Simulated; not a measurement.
A run of the program:

File input.yaml:

```yaml
crystal:
  lattice:
    - [3.6851279116, 0.0, 0.0]
    - [-1.8425639558, 3.1914143876, 0.0]
    - [0.0, 0.0, 6.6347506049]
  atoms:
    - { symbol: Te, position: [0.674616, 0.339068, 0.248117] }
    - { symbol: Se, position: [0.323568, 0.643396, 0.762562] }
    - { symbol: Ti, position: [0.017159, -0.000454, 0.982415] }
hamiltonian:
  xc: pbe
  pseudopotentials: { kind: paw }
kpoints:
  mp_grid: { grid: [8, 8, 4] }
scf:
  occupations: { method: fermi_dirac, width: 0.05 }
output:
  forces: true
  stress: true
  eigenvalues: true
```

Potentials or basis: built-in PAW.

The run is started by

```sh
$ dft run input.yaml --threads 2 --pin off --max-ram 5120MiB --backend cpu --events-out ev --progress --plain --runs-dir out
```

Hardware: 2 threads of Intel(R) Xeon(R) Processor @ 2.70GHz, with other jobs on the host.

Question: How long does it take, and how much memory?

Answer: Run time: 12 s on 2 threads of Intel(R) Xeon(R) Processor @ 2.70GHz (shared host), peak memory 0.53 GiB. Counts: scf iterations 6, plane waves 1535, k points 132, bands 27.
